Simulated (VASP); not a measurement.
The system is BiSe.

```xyz
2
Lattice="0.0000 3.0813 3.0813 3.0813 0.0000 3.0813 3.0813 3.0813 0.0000" Properties=species:S:1:pos:R:3 pbc="T T T"
Bi    0.0000    0.0000    0.0000
Se    3.0813    3.0813    3.0813
```

Measurements of this composition are mostly on another form, of space group No. 164.

* Program: VASP 6.6.1
* Task: relaxation of cell and atoms
* Functional: PBE
* Dispersion: D3(BJ)
* Potentials or basis: VASP PAW PBE potentials, release 64 (Bi_d, Se)
* Cutoff: 600 eV
* k mesh: 12 × 12 × 12
* Occupations: gaussian, width 0.1 eV
* Spin: no spin polarisation

At the start: pressure -2.3 GPa; volume 29.25 Å³/atom.

Task: Where does the relaxation end?

Result: Over 3 steps the energy falls by 9.0 meV/atom and the volume is 28.07 Å³/atom (-4.1 %); space group Fm-3m (No. 225, to 0.05 Å).

The path:
```
step  energy change (eV)  largest force (eV/Å)  pressure (GPa)  volume (Å³)
   1              0.0000                0.0000           -2.34        58.51
   2             -0.0132                0.0000            1.37        54.97
   3             -0.0180                0.0000            0.00        56.13
```

Final structure:
```
Bi Se
1.0
     0.00000    3.03902    3.03902
     3.03902    0.00000    3.03902
     3.03902    3.03902    0.00000
Bi Se
1 1
Direct
  0.00000 0.00000 0.00000
  0.50000 0.50000 0.50000
```

Caveat: pairwise dispersion overbinds metals, which lowers pressure and volume.

The PBE+D3(BJ) cell relaxation behind this (2 atoms in its input) needed 2.5 min (wall time) on one MPI rank of Intel Xeon Platinum 8488C (Sapphire Rapids). Command: `mpirun -np 1 vasp_std > vasp.out`. The host was shared with other jobs, which can slow a run.
